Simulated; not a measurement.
Runs of the program on MnPt. The structure is tetragonal, space group P4/mmm (No. 123). Conventional cell: a = 2.830 Å, b = 2.830 Å, c = 3.660 Å, α = 90.00°, β = 90.00°, γ = 90.00°. Pt (site symmetry 4/mmm) is surrounded by 8 Mn at 2.71 Å and 4 Pt at 2.83 Å. Mn (site symmetry 4/mmm) is surrounded by 8 Pt at 2.71 Å and 4 Mn at 2.83 Å.

```tsv
task	level	cell	cutoff (eV)	smearing	gap on the mesh (eV)	pressure (GPa)	moment (μB)	relaxed volume (Å³/atom)
single point	PBE	as given	266	gaussian 0.022 eV	none	4.4	4.16	-
relaxation of cell and atoms	RPBE+D3(BJ)	relaxed	-	fermi-dirac 0.05 eV	-	0.0	(b)	12.90
single point	PBE	as given	266	gaussian 0.026 eV	none	4.4	4.16	-
single point	PBE	as given	266	gaussian 0.011 eV	none	4.2	4.14	-
relaxation of cell and atoms	PBEsol	relaxed	-	fermi-dirac 0.05 eV	-	0.0	(a)	14.46
```

Alike in all rows: potentials or basis all-electron LAPW, scalar-relativistic; spin collinear, ferromagnetic start; k mesh 9 × 9 × 7; basis error allowed 0.001 eV/atom.

Question: Fill in the values left out.

Answer: (a) 4.35; (b) 3.76.

Caveats: the volume moved by -12 % from the deposited cell, more than functionals usually miss (some runs).

A k mesh can miss the band edges, and the runs leave out spin-orbit coupling on Pt.

A gap of «none» marks a metal or a gap under the smearing width.

Wall time of the runs with 2 atoms in the input: PBE single point (3 runs), 31 to 32 s each; RPBE+D3(BJ) cell relaxation, 1.9 min; PBEsol cell relaxation, 3 min. They ran on 2 threads of Arm Neoverse V2. This isn't a like-for-like benchmark. The hosts were shared with other jobs. The program was a development build.
